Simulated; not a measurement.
# YHg: biaxial strain in the a-b plane

The task here is to estimate one member of a computed series from the others.

Program: an electronic-structure code. Level of theory: DFT PBEsol, scalar-relativistic, plane waves, PAW. These are calculated values, not measurements.

2 further runs of the same task are left out: 2 set aside as unsound or not needed.

## Starting point

It takes space group Pm-3m (No. 221, cubic). Conventional cell: a = 3.666 Å, b = 3.666 Å, c = 3.666 Å, α = 90.00°, β = 90.00°, γ = 90.00°. Y (site symmetry m-3m) is surrounded by 8 Hg at 3.17 Å. Around Hg (site symmetry m-3m) lie 8 Y at 3.17 Å.

Structure file:

```xyz
2
Lattice="3.6660 0.0000 0.0000 0.0000 3.6660 0.0000 0.0000 0.0000 3.6660" Properties=species:S:1:pos:R:3 pbc="T T T"
Y     1.8330    1.8330    1.8330
Hg    0.0000    0.0000    0.0000
```

This cell was relaxed beforehand with the same method: volume 24.63 Å³/atom, gap on the mesh none (metal).

The unstrained cell comes from an earlier run at this level (2 atoms, E(σ→0) -17464.3084 eV, gap none (metal)).

The first run:

input.yaml reads:

```yaml
crystal:
  lattice:
    - [3.5926702293, 0.0, 0.0]
    - [0.0, 3.5926702293, 0.0]
    - [0.0, 0.0, 3.7099819103]
  atoms:
    - { symbol: "Y", position: [0.5, 0.5, 0.5] }
    - { symbol: Hg, position: [0.0, 0.0, 0.0] }
basis:
  ecutwfc: 420
kpoints:
  mp_grid: { grid: [14, 14, 14] }
hamiltonian:
  xc: pbesol
scf:
  occupations: { method: gaussian, width: 0.1 }
output:
  forces: true
  stress: true
  eigenvalues: true
relax:
  adjacent_minimum: "off"
  f_tol: 0.008
  max_steps: 40
  cell: { stress_tol: 0.015, fix: [a, b, gamma] }
```

The run is started by

```bash
$ dft run input.yaml --threads 1 --pin off --max-ram 2560MiB --backend cpu --events-out ev --progress --plain --runs-dir out
```

Steps of the session up to this table: The cell strained by -2.0 %; The cell strained by +2.0 %; The cell strained by -4.0 %; The cell strained by +4.0 %; The cell strained by -6.0 %; The cell strained by +6.0 %.

One of the session's tables, all rows but one given; the rest of the session is left out.

Lengths are those of the vectors of the cell that was run; stresses in GPa:

| strain (%) | ΔE (meV/atom) | a (Å) | b (Å) | c (Å) |
| --- | --- | --- | --- | --- |
| -6.0 | 38.1 | 3.446 | 3.446 | 4.016 |
| -4.0 | 18.2 | 3.519 | 3.519 | 3.878 |
| -2.0 | 4.9 | 3.593 | 3.593 | 3.764 |
| +0.0 | 0.0 | 3.666 | 3.666 | 3.666 |
| +2.0 | 5.8 | 3.739 | 3.739 | 3.581 |
| +4.0 | ? | ? | ? | ? |
| +6.0 | 45.9 | 3.886 | 3.886 | 3.414 |

Estimate the missing values for strain (%) = +4.0.

Worked estimate for «ΔE (meV/atom)». A straight line through the neighbours (2.0, 5.8) and (6.0, 45.9) gives 5.8 + (45.9 − 5.8) × (4.0 − 2.0) / (6.0 − 2.0) = 25.9; a parabola fitted to 3 rows on both sides gives 21.1.

**Answer.** ΔE (meV/atom): 21.6; a (Å): 3.813; b (Å): 3.813; c (Å): 3.489. In «ΔE (meV/atom)» the line misses by +4.3 and the parabola by -0.5.

ΔE is over the unstrained cell. Stress in GPa, positive in compression, on the Cartesian axes of the input. 

Wall times with 2 atoms in the input: PBEsol single point, 4.2 s; PBEsol cell relaxation (7 runs), 17 to 62 s each. They ran on one thread of Arm Neoverse V2. This isn't a like-for-like benchmark. The hosts were shared, and the program was a development build.
